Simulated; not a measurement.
**HfS: squeezing one contact**

An exercise on one series of results from a longer session: the logs are not shown, and one member is left open.

Program: an electronic-structure code. Level of theory: DFT, PBE, PAW with the program's default frozen-core files, scalar-relativistic. These are calculated values, not measurements.

2 further runs of the same task are left out: 2 that didn't finish.

### The system as given

It takes space group P-6m2 (No. 187, hexagonal). Conventional cell: a = 3.385 Å, b = 3.385 Å, c = 3.429 Å, α = 90.00°, β = 90.00°, γ = 120.00°. Hf (site symmetry -6m2) has 6 S at 2.60 Å as nearest neighbours. Around S (site symmetry -6m2) lie 6 Hf at 2.60 Å.

Structure file:

```
Hf S
1.0
     3.38520    0.00000    0.00000
    -1.69260    2.93167    0.00000
     0.00000    0.00000    3.42924
Hf S
1 1
Direct
  0.00000 0.00000 0.00000
  0.66667 0.33333 0.50000
```

Atoms are numbered in the order of the input: Hf1, S2.

Set-up of the first run:

input.yaml

```yaml
crystal:
  lattice:
    - [3.3851959966, 0.0, 0.0]
    - [-1.6925979983, 2.9316657298, 0.0]
    - [0.0, 0.0, 3.42923596]
  atoms:
    - { symbol: Hf, position: [0.0, 0.0, 0.0] }
    - { symbol: S, position: [0.6666666667, 0.3333333333, 0.5] }
kpoints:
  mp_grid: { grid: [10, 10, 9] }
scf:
  occupations: { method: fermi_dirac, width: 0.05 }
hamiltonian:
  xc: pbe
  pseudopotentials: { kind: paw }
output:
  forces: true
  stress: true
  eigenvalues: true
  efg: { contact_densities: true }
  populations: true
```

On the command line:

```console
$ dft run input.yaml --threads 1 --pin off --max-ram 2048MiB --backend cpu --events-out ev --progress --plain --runs-dir out
```

Among the steps run: Shortest bond scaled by 1, PAW; Shortest bond scaled by 0.94, PAW; Shortest bond scaled by 0.88, PAW; Shortest bond scaled by 0.76, PAW; Shortest bond scaled by 0.58, PAW; Shortest bond scaled by 0.58, PAW (partial_waves polarizable).

One of the session's tables, all rows but one given; the rest of the session is left out.

```
                         method  length (Å)  F from the given length (eV/cell)  force along the bond (eV/Å)  pressure (GPa)  largest force (eV/Å)
                            PAW       1.508                             19.399                       71.425          168.17                71.426
                            PAW       1.976                              3.076                       13.780           38.57                13.780
                            PAW       2.288                              0.550                        3.984            9.70                 3.986
                            PAW       2.444                              0.124                        1.652            3.96                 1.654
                            PAW       2.600                                  ?                            ?               ?                     ?
PAW (partial_waves polarizable)       1.508                                  –                       71.005          167.17                71.006
```

Q: Estimate the row for PAW, 2.600 from the others.

As computed: F from the given length (eV/cell): 0.000; force along the bond (eV/Å): 0.000; pressure (GPa): 2.21; largest force (eV/Å): 0.000. In the column «F from the given length (eV/cell)» it is the lowest.

To keep in mind: Spin-orbit coupling is left out, though the cell holds Hf; in elements this heavy it can shift bands and gaps by tenths of an eV. Warnings in the runs' records: gradients without spin orbit.

Run times: 6 timed runs behind this (inputs of 2 atoms) needed 5.7 to 17 s of wall time each (median 14 s), on one thread of Intel Xeon Platinum 8488C (Sapphire Rapids). The hosts were shared with other jobs. The program was a development build.
